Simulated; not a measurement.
**PbSe (Clausthalite) under changes of volume**

One of the cells (28.671 Å³/atom); the others are scaled copies at fixed shape and fractional positions:

```
Pb Se
1.0
     0.00000    3.06065    3.06065
     3.06065    0.00000    3.06065
     3.06065    3.06065    0.00000
Pb Se
1 1
Cartesian
  0.0000 0.0000 0.0000
  3.0606 3.0606 3.0606
```

| Property | Result |
| --- | --- |
| Program | unnamed code |
| Functional | r2SCAN |
| Potentials or basis | all-electron LAPW, scalar-relativistic |
| Cutoff | 188 eV (chosen from the basis error) |
| Basis error allowed | 0.001 eV/atom |
| k mesh | 8 × 8 × 8 |
| Occupations | fermi-dirac, width 0.05 eV |
| Spin | no spin polarisation |

| volume (Å³/atom) | energy over the lowest point (meV/atom) | pressure (GPa) | gap on the mesh (eV) |
| --- | --- | --- | --- |
| 26.951 | 40.43 | 5.6 | 0.34 |
| 27.524 | 23.12 | 4.1 | 0.42 |
| 28.097 | ? | ? | ? |
| 28.671 | 3.39 | 1.5 | 0.58 |
| 29.244 | 0.00 | 0.4 | 0.64 |
| 29.818 | 0.34 | -0.6 | 0.70 |
| 30.391 | 4.05 | -1.5 | 0.76 |

Q: What does the run at 28.097 Å³/atom give?

A: Energy over the lowest point 10.95 meV/atom; pressure 2.7 GPa; gap on the mesh 0.50 eV.

Worked out: A Birch-Murnaghan fit of order 3 (a polynomial in V^(-2/3)) to the other rows has its minimum at 29.47 Å³/atom with B0 = V·E''(V) = 51 GPa and B' = 4.4. It gives 10.95 meV/atom at 28.097 Å³/atom, against the run's 10.95, and -dE/dV = 2.7 GPa, against 2.7. A parabola through the other rows of the gap, of slope 3.7 eV per unit of ln V (its deformation potential) there, gives 0.50 eV, against the run's 0.50.

Energies are extrapolated to zero smearing.

Caveats: spin-orbit coupling is left out, which as a rule narrows the gap of such compounds by several tenths of an eV.

A mesh can miss the band edges.

Cost: 7 timed runs behind this (r2SCAN single point; inputs of 2 atoms) took 11 to 13 s of wall time each (median 12 s), on one thread of Arm Neoverse V2. Launch command: `dft run input.yaml --threads 1 --pin off --max-ram 3072MiB --backend cpu --events-out ev --progress --plain --runs-dir out`. The hosts were shared, and the program was a development build.
